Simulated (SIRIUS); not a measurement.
**CaF2 under changes of volume**

One of the cells (14.667 Å³/atom); the others are scaled copies at fixed shape and fractional positions:

```
Ca F
1.0
     3.53250    0.00000    0.00000
     0.00000    4.16744    0.00000
     0.00000    0.00000    5.97778
Ca F
2 4
Direct
  0.00000 0.85503 0.20191
  0.00000 0.14497 0.70191
  0.50000 0.91036 0.48008
  0.00000 0.36682 0.35101
  0.00000 0.63318 0.85101
  0.50000 0.08964 0.98008
```

The cell comes from a database or a generator and needn't be the stable form of this composition.

```yaml
Program: SIRIUS 7.12.0
Functional: PBEsol
Potentials_or_basis: all-electron FP-LAPW
Cutoff: 273 eV
Basis: apw+lo standard
k_mesh: 5 × 5 × 3
Occupations: fermi-dirac, width 0.05 eV
Spin: no spin polarisation
```

| volume (Å³/atom) | energy over the lowest point (meV/atom) | gap on the mesh (eV) |
| --- | --- | --- |
| 13.787 | 0.15 | 6.42 |
| 14.080 | 0.00 | 6.35 |
| 14.374 | 3.03 | 6.28 |
| 14.667 | ? | ? |
| 14.960 | 16.40 | 6.14 |
| 15.254 | 26.19 | 6.07 |
| 15.547 | 37.85 | 5.99 |

Task: What does the run at 14.667 Å³/atom give?

Result: Energy over the lowest point 8.58 meV/atom; gap on the mesh 6.21 eV.

Worked out: A Birch-Murnaghan fit of order 3 (a polynomial in V^(-2/3)) to the other rows has its minimum at 13.94 Å³/atom with B0 = V·E''(V) = 83 GPa and B' = 5.3 at fixed shape and positions, which overstates the stiffness. It gives 8.54 meV/atom at 14.667 Å³/atom, against the run's 8.58. A straight line through the other rows of the gap, of slope -3.55 eV per unit of ln V, gives 6.21 eV, against the run's 6.21.

Energies are extrapolated to zero smearing.

Caveats: an odd mesh through Γ misses points on the zone boundary, where band edges often lie.

Time and hardware: 7 timed runs behind this (PBEsol equation of state; inputs of 6 atoms) took 7.6 to 9.9 min of wall time each (median 8.6 min), on 2 threads of Arm Neoverse N1. The hosts were shared, so the times are rough.
